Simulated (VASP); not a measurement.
The system is GaP.

```
Ga P
1.0
     3.84172    0.00000    0.00000
    -1.92086    3.32703    0.00000
     0.00000    0.00000    6.33293
Ga P
2 2
Direct
  0.33333 0.66667 0.00005
  0.66667 0.33333 0.50005
  0.33333 0.66667 0.37395
  0.66667 0.33333 0.87395
```

Measurements of this composition are mostly on another form, of space group No. 216.

```yaml
Program: VASP 6.6.1
Task: relaxation of cell and atoms
Functional: RPBE
Potentials_or_basis: VASP PAW PBE potentials, release 64 (Ga_d, P)
Cutoff: 600 eV
k_mesh: 8 × 8 × 4
Occupations: fermi-dirac, width 0.05 eV
Spin: no spin polarisation
```

At the start: pressure 4.5 GPa; volume 20.24 Å³/atom.

How do energy, volume and symmetry change on relaxing?

Over 7 steps the energy falls by 15.6 meV/atom and the volume is 21.41 Å³/atom (+5.8 %); space group P6_3mc (No. 186, to 0.05 Å).

Step by step:
| step | energy change (eV) | largest force (eV/Å) | pressure (GPa) | volume (Å³) |
| --- | --- | --- | --- | --- |
| 1 | 0.0000 | 0.0035 | 4.53 | 80.94 |
| 2 | -0.0502 | 0.0269 | -1.66 | 87.83 |
| 3 | -0.0622 | 0.0183 | -0.01 | 85.60 |
| 4 | -0.0622 | 0.0179 | 0.16 | 85.51 |
| 5 | -0.0622 | 0.0056 | 0.08 | 85.52 |
| 6 | -0.0622 | 0.0029 | 0.07 | 85.53 |
| 7 | -0.0623 | 0.0068 | -0.05 | 85.65 |

Final structure:
```yaml
crystal:
  lattice:
    - [3.91654, 0.00000, 0.00000]
    - [-1.95827, 3.39183, 0.00000]
    - [0.00000, 0.00000, 6.44779]
  atoms:
    - { symbol: Ga, position: [0.33333, 0.66667, 0.99990] }
    - { symbol: Ga, position: [0.66667, 0.33333, 0.49990] }
    - { symbol: P, position: [0.33333, 0.66667, 0.37410] }
    - { symbol: P, position: [0.66667, 0.33333, 0.87410] }
```

Caveat: the PAW data sets were made with another functional, which shifts forces and pressure a little.

Cost: the RPBE cell relaxation behind this (4 atoms in its input) took 2.5 min of wall time on one MPI rank of Intel Xeon Platinum 8559C (Emerald Rapids). The command was `mpirun -np 1 vasp_std > vasp.out`. The host was shared, so the time is rough.
